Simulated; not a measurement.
**FeNi: a sweep of LAPW's plane-wave cutoff**

One table from this session's results is given with a row withheld; the runs are named, their logs left out.

Method: DFT, PBE, all-electron LAPW, scalar-relativistic.

3 further runs of the same task are left out: 3 that didn't finish.

## Starting point

It takes space group P4/mmm (No. 123, tetragonal). The conventional cell has a = 2.533 Å, b = 2.533 Å, c = 3.582 Å, α = 90.00°, β = 90.00°, γ = 90.00°. Fe (site symmetry 4/mmm) has 8 Ni at 2.53 Å and 4 Fe at 2.53 Å as nearest neighbours. Ni (site symmetry 4/mmm) is surrounded by 8 Fe at 2.53 Å and 4 Ni at 2.53 Å.

Coordinates:

```cif
data_structure
_symmetry_space_group_name_H-M 'P4/mmm'
_symmetry_Int_Tables_number 123
_cell_length_a 2.5330
_cell_length_b 2.5330
_cell_length_c 3.5820
_cell_angle_alpha 90.000
_cell_angle_beta 90.000
_cell_angle_gamma 90.000
_cell_volume 22.98
loop_
_atom_site_label
_atom_site_type_symbol
_atom_site_symmetry_multiplicity
_atom_site_Wyckoff_symbol
_atom_site_fract_x
_atom_site_fract_y
_atom_site_fract_z
_atom_site_occupancy
Fe1 Fe 1 a 0.00000 0.00000 0.00000 1
Ni1 Ni 1 d 0.50000 0.50000 0.50000 1
```

The file gives the conventional cell by its symmetry; the runs use the cell typed in the input.

The geometry is a database entry used as it stands. It may stem from high pressure or temperature, or be incomplete, so it serves as a test cell.

Atoms are numbered in the order of the input: Fe1, Ni2.

Set-up of the first run:

Input file input.yaml:

```yaml
crystal:
  lattice:
    - [2.533, 0.0, 0.0]
    - [0.0, 2.533, 0.0]
    - [0.0, 0.0, 3.582]
  atoms:
    - { symbol: Fe, position: [0.0, 0.0, 0.0], spin: 3.0 }
    - { symbol: Ni, position: [0.5, 0.5, 0.5], spin: 1.5 }
magnetization:
  spin_polarized: true
kpoints:
  mp_grid: { grid: [16, 16, 11] }
scf:
  occupations: { method: fermi_dirac, width: 0.05 }
hamiltonian:
  xc: pbe
  pseudopotentials: { kind: all_electron, lapw: { basis_error: 0.0005 } }
output:
  forces: true
  stress: true
  eigenvalues: true
basis:
  ecutwfc: 120
```

Steps of the session up to this table: With plane-wave cutoff typed as 120 eV; With plane-wave cutoff typed as 220 eV; With plane-wave cutoff typed as 400 eV; With plane-wave cutoff typed as 500 eV.

One table of the session follows, with a row left open; its other results are not shown here.

It belongs to the step «The sweep in one table». 

| cutoff (eV) | pressure (GPa) |
| --- | --- |
| 120 | -0.80 |
| 220 | ? |
| 400 | -2.75 |
| 500 | -2.75 |

Q: Estimate the row for cutoff (eV) = 220 from the others.

Worked estimate for «pressure (GPa)». A straight line through the neighbours (120, -0.80) and (400, -2.75) gives -0.80 + (-2.75 + 0.80) × (220 − 120) / (400 − 120) = -1.50; a parabola fitted to 3 rows on both sides gives -1.83.

As computed: pressure (GPa): -2.72. In «pressure (GPa)» the line misses by +1.22 and the parabola by +0.89. Between these rows the values bend or scatter more than so simple an estimate can follow.

Energies are those extrapolated to zero smearing.

Cost: 4 timed runs behind this (inputs of 2 atoms) took 86 s to 3.9 min of wall time each, on one thread (processor not recorded). The program was a development build.
